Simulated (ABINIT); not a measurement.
# SnPt (P6_3/mmc) in ABINIT: reference runs

How does SnPt come out in PBE? The cell is run as given and disturbed.

Everything below comes from runs of ABINIT 10.8.3 (patched build). Logs are shortened: lines on timing, memory, paths and dates and some standing lists are left out, and cuts for length are marked. The log counts tension as positive stress, the text compression.

## (1) Starting point

It takes space group P6_3/mmc (No. 194, hexagonal). The conventional cell has a = 4.101 Å, b = 4.101 Å, c = 5.441 Å, α = 90.00°, β = 90.00°, γ = 120.00°. Pt (site symmetry -3m) has 2 Pt at 2.72 Å and 6 Sn at 2.73 Å as nearest neighbours. Sn (site symmetry -6m2) has 6 Pt at 2.73 Å as nearest neighbours.

## (2) Single point, PBE

run.abi reads:

```
pp_dirpath "./"
pseudos "Pt.GGA_PBE-JTH.xml, Sn.GGA_PBE-JTH.xml"

acell 3*1.0 Angstrom
rprim
     4.1014000000     0.0000000000     0.0000000000
    -2.0507000000     3.5519165911     0.0000000000
     0.0000000000     0.0000000000     5.4405000000
ntypat 2
znucl 78 50
natom 4
typat 1 1 2 2
xred
     0.0000000000     0.0000000000     0.5000000000
     0.0000000000     0.0000000000     0.0000000000
     0.6666666667     0.3333333333     0.7500000000
     0.3333333333     0.6666666667     0.2500000000

ecut 22.0
pawecutdg 44.0
pawxcdev 0

kptopt 1
ngkpt 8 8 5
nshiftk 1
shiftk 0.0 0.0 0.0

ixc 11

nband 29
occopt 3
tsmear 0.00183747

nstep 100
tolvrs 1.0e-9

iomode 3
prtwf 0
prteig 0
prtebands 0
prtden 1
prtvha 1
prtvclmb 1
prtpot 1
```

Potentials or basis: JTH PAW PBE v2.0.

Launch:

```
> abinit run.abi > log 2>&1
```

run.abo:

```text
.Version 10.8.3 of ABINIT
 Symmetries : space group P6_3/m m c (#194); Bravais hP (primitive hexag.)
================================================================================
 Values of the parameters that define the memory need of the present run
     intxc =       0    ionmov =       0      iscf =      17    lmnmax =      18
     lnmax =       6     mgfft =      45  mpssoang =       3    mqgrid =    3070
     natom =       4  nloc_mem =       2    nspden =       1   nspinor =       1
    nsppol =       1      nsym =      24    n1xccc =       1    ntypat =       2
    occopt =       3   xclevel =       2
       mpw =        2644          nfft =       58320          nkpt =          30
 PAW method is used; the additional fine FFT grid is defined by:
   mgfftf=        64    nfftf =    147456
================================================================================
================================================================================

--------------------------------------------------------------------------------
------------- Echo of variables that govern the present computation ------------
--------------------------------------------------------------------------------
 -outvars: echo values of preprocessed input variables --------
            acell      1.8897261259E+00  1.8897261259E+00  1.8897261259E+00 Bohr
              amu      1.95080000E+02  1.18710000E+02
             ecut      2.20000000E+01 Hartree
              ixc          11
         kptrlatt        8    0    0      0    8    0      0    0    5
          kptrlen      5.14052749E+01
            natom           4
            nband          29
            ngfft          36      36      45
          ngfftdg          48      48      64
             nkpt          30
            nstep         100
             nsym          24
           ntypat           2
           occopt           3
        pawecutdg      4.40000000E+01 Hartree
         pawxcdev           0
        prtebands           0
           prteig           0
           prtpot           1
         prtvclmb           1
           prtvha           1
            prtwf           0
            rprim      4.1014000000E+00  0.0000000000E+00  0.0000000000E+00
                      -2.0507000000E+00  3.5519165911E+00  0.0000000000E+00
                       0.0000000000E+00  0.0000000000E+00  5.4405000000E+00
          spgroup         194
           tolvrs      1.00000000E-09
           tsmear      1.83747000E-03 Hartree
            typat      1  1  2  2
           useylm           1
           xangst      0.0000000000E+00  0.0000000000E+00  2.7202500000E+00
                       0.0000000000E+00  0.0000000000E+00  0.0000000000E+00
                       2.0507000000E+00  1.1839721970E+00  4.0803750000E+00
                       9.5433688263E-17  2.3679443941E+00  1.3601250000E+00
[... 176 lines left out ...]
    4     -0.00000000000000    -0.00000000000000    -0.00000000000000
 frms,max,avg= 1.0314236E-27 2.6797170E-27   0.000E+00  0.000E+00  0.000E+00 e/A
 length scales=  1.889726125908  1.889726125908  1.889726125908 bohr
              =  1.000000000000  1.000000000000  1.000000000000 angstroms
 Fermi (or HOMO) energy (hartree) =   0.30155   Average Vxc (hartree)=  -0.41350
 Eigenvalues (hartree) for nkpt=  30  k points:
 kpt#   1, nband= 29, wtk=  0.00313, kpt=  0.0000  0.0000  0.0000 (reduced coord)
  -0.49402   -0.49402   -0.49204   -0.49204   -0.49200   -0.49139   -0.49139   -0.49134
  -0.49043   -0.49043   -0.12047    0.06308    0.07131    0.08900    0.10159    0.10159
   0.14511    0.14511    0.18009    0.18009    0.22745    0.22745    0.34486    0.36721
   0.36721    0.44245    0.47966    0.49640    0.51408
      occupation numbers for kpt#   1
   2.00000    2.00000    2.00000    2.00000    2.00000    2.00000    2.00000    2.00000
   2.00000    2.00000    2.00000    2.00000    2.00000    2.00000    2.00000    2.00000
   2.00000    2.00000    2.00000    2.00000    2.00000    2.00000    0.00000    0.00000
   0.00000    0.00000    0.00000    0.00000    0.00000
 prteigrs : prtvol=0 or 1, do not print more k-points.

--- !EnergyTerms
iteration_state     : {dtset: 1, }
comment             : Components of total free energy in Hartree
kinetic             :  3.90397005307676E+01
hartree             :  5.26958360190453E+01
xc                  : -1.94560019784646E+01
Ewald energy        : -1.61531937987323E+02
psp_core            :  1.03411528935431E+01
local_psp           : -1.51700934850690E+02
PAW spherical_terms :  3.70585034386757E+01
internal            : -1.93553681934445E+02
'-kT*entropy'       : -2.79730035956523E-04
total_energy        : -1.93553961664481E+02
total_energy_eV     : -5.26687161029200E+03
...

--- !EnergyTermsDC
iteration_state     : {dtset: 1, }
comment             : '"Double-counting" decomposition of free energy'
band_energy         : -5.89163814821908E+00
Ewald energy        : -1.61531937987323E+02
psp_core            :  1.03411528935431E+01
xc_dc               : -5.63884565515552E+01
PAW spherical_terms :  1.99172195621328E+01
internal            : -1.93553660231421E+02
'-kT*entropy'       : -2.79730035956523E-04
total_energy_dc     : -1.93553939961457E+02
total_energy_dc_eV  : -5.26687101972262E+03
...

--- !EnergyTermsWithPAWCore
iteration_state     : {dtset: 1, }
comment             : 'Components of total free energy, including PAW core contributions'
Total energy        : -4.91822389762282E+04
Total energy DC     : -4.91822389545252E+04
Total energy (eV)   : -1.33831690122429E+06
Total energy DC (eV): -1.33831690063372E+06
...

 Cartesian components of stress tensor (hartree/bohr^3)
  sigma(1 1)= -2.51089921E-04  sigma(3 2)=  0.00000000E+00
  sigma(2 2)= -2.51089921E-04  sigma(3 1)=  0.00000000E+00
  sigma(3 3)= -2.60817232E-04  sigma(2 1)=  0.00000000E+00

-Cartesian components of stress tensor (GPa)         [Pressure=  7.4827E+00 GPa]
- sigma(1 1)= -7.38732051E+00  sigma(3 2)=  0.00000000E+00
- sigma(2 2)= -7.38732052E+00  sigma(3 1)=  0.00000000E+00
- sigma(3 3)= -7.67350789E+00  sigma(2 1)=  0.00000000E+00

== END DATASET(S) ==============================================================
================================================================================

 -outvars: echo values of variables after computation  --------
            acell      1.8897261259E+00  1.8897261259E+00  1.8897261259E+00 Bohr
           etotal     -1.9355393996E+02
            fcart      1.7370733020E-29  1.0028997385E-29 -0.0000000000E+00
                       1.7370733020E-29  1.0028997385E-29 -0.0000000000E+00
                       1.7370733020E-29  1.0028997385E-29 -0.0000000000E+00
                      -5.2112199060E-29 -3.0086992155E-29 -0.0000000000E+00
            rprim      4.1014000000E+00  0.0000000000E+00  0.0000000000E+00
                      -2.0507000000E+00  3.5519165911E+00  0.0000000000E+00
                       0.0000000000E+00  0.0000000000E+00  5.4405000000E+00
           strten     -2.5108992066E-04 -2.5108992086E-04 -2.6081723182E-04
                       0.0000000000E+00  0.0000000000E+00  0.0000000000E+00
           xangst      0.0000000000E+00  0.0000000000E+00  2.7202500000E+00
                       0.0000000000E+00  0.0000000000E+00  0.0000000000E+00
                       2.0507000000E+00  1.1839721970E+00  4.0803750000E+00
                       9.5433688263E-17  2.3679443941E+00  1.3601250000E+00
             xred      0.0000000000E+00  0.0000000000E+00  5.0000000000E-01
                       0.0000000000E+00  0.0000000000E+00  0.0000000000E+00
                       6.6666666667E-01  3.3333333333E-01  7.5000000000E-01
                       3.3333333333E-01  6.6666666667E-01  2.5000000000E-01
 Calculation completed.
```

Run time: 2.3 min. Hardware: 1 thread of Arm Neoverse V2, shared host; peak memory 0.21 GiB.

Results:

- Free energy: -5266.8710 eV
- Pressure: 7.5 GPa
- Band gap on the k mesh: none (metal or under the smearing width)
- Valence electrons inside the program's atomic spheres: Pt 8.72; Sn 12.00

Stress tensor (GPa, compression positive):
```
7.39 0.00 0.00
0.00 7.39 0.00
0.00 0.00 7.67
```

## (3) Single point, PBE (atoms moved at random, drawn with an rms of 0.05 Å)

run.abi reads:

```
pp_dirpath "./"
pseudos "Pt.GGA_PBE-JTH.xml, Sn.GGA_PBE-JTH.xml"

acell 4.1014 4.1014 5.4405 Angstrom
rprim
     1.0000000000     0.0000000000     0.0000000000
    -0.5000000000     0.8660254038     0.0000000000
     0.0000000000     0.0000000000     1.0000000000
ntypat 2
znucl 78 50
natom 4
typat 1 1 2 2
xred
    -0.0039760000     0.0050260000     0.5089130000
     0.0001770000     0.0003440000    -0.0011760000
     0.6464890000     0.3226810000     0.7616620000
     0.3319710000     0.6750440000     0.2529070000
chkprim 0
chksymtnons 0
tolsym 1.0e-6

ecut 22.0
pawecutdg 44.0
pawxcdev 0

kptopt 1
ngkpt 8 8 5
nshiftk 1
shiftk 0.0 0.0 0.0

ixc 11

nband 29
occopt 3
tsmear 0.05 eV

nstep 100
tolvrs 1.0e-9

iomode 3
prtwf 0
prtden 0
prteig 0
prtebands 0
```

Potentials or basis: JTH PAW PBE v2.0.

Launch:

```
> abinit run.abi > log 2>&1
```

run.abo:

```text
.Version 10.8.3 of ABINIT
 Symmetries : space group P1 (#  1); Bravais aP (primitive triclinic)
================================================================================
 Values of the parameters that define the memory need of the present run
     intxc =       0    ionmov =       0      iscf =      17    lmnmax =      18
     lnmax =       6     mgfft =      45  mpssoang =       3    mqgrid =    3070
     natom =       4  nloc_mem =       2    nspden =       1   nspinor =       1
    nsppol =       1      nsym =       1    n1xccc =       1    ntypat =       2
    occopt =       3   xclevel =       2
       mpw =        2644          nfft =       58320          nkpt =         162
 PAW method is used; the additional fine FFT grid is defined by:
   mgfftf=        64    nfftf =    147456
================================================================================
================================================================================

--------------------------------------------------------------------------------
------------- Echo of variables that govern the present computation ------------
[... 287 lines left out ...]

 -outvars: echo values of variables after computation  --------
            acell      7.7505227328E+00  7.7505227328E+00  1.0281054988E+01 Bohr
           etotal     -1.9355179937E+02
            fcart     -3.6674250205E-03 -2.6837653202E-03 -1.4612431253E-02
                      -7.6154349108E-03 -2.4997322367E-03  1.8109438176E-02
                       1.0463869305E-02  9.6311935863E-03 -7.5415551208E-03
                       8.1899062604E-04 -4.4476960293E-03  4.0445481986E-03
            rprim      1.0000000000E+00  0.0000000000E+00  0.0000000000E+00
                      -5.0000000000E-01  8.6602540380E-01  0.0000000000E+00
                       0.0000000000E+00  0.0000000000E+00  1.0000000000E+00
           strten     -3.1401948470E-04 -2.1656434903E-04 -2.8083753422E-04
                       6.6952578277E-06  4.5790803318E-06 -3.2004991728E-05
           xangst     -2.6613984600E-02  1.7851932787E-02  2.7687411765E+00
                       2.0507000000E-05  1.2218593074E-03 -6.3980280000E-03
                       1.9897880579E+00  1.1461359975E+00  4.1438221110E+00
                      -2.2766871400E-02  2.3976999834E+00  1.3759405335E+00
             xred     -3.9760000000E-03  5.0260000000E-03  5.0891300000E-01
                       1.7700000000E-04  3.4400000000E-04 -1.1760000000E-03
                       6.4648900000E-01  3.2268100000E-01  7.6166200000E-01
                       3.3197100000E-01  6.7504400000E-01  2.5290700000E-01
 Calculation completed.
```

Wall time 12 min (1 thread of Arm Neoverse V2, shared host); peak memory 0.44 GiB.

Results:

* Free energy: -5266.8128 eV
* Pressure: 8.0 GPa
* Largest force: 1.018 eV/Å
* Band gap on the k mesh: none (metal or under the smearing width)

Forces on the atoms (eV/Å):
```
Pt  -0.189 -0.138 -0.751
Pt  -0.392 -0.129  0.931
Sn   0.538  0.495 -0.388
Sn   0.042 -0.229  0.208
```

Caveat: the atomic spheres overlap. The run has no spin-orbit coupling, so splittings on Pt are missing.
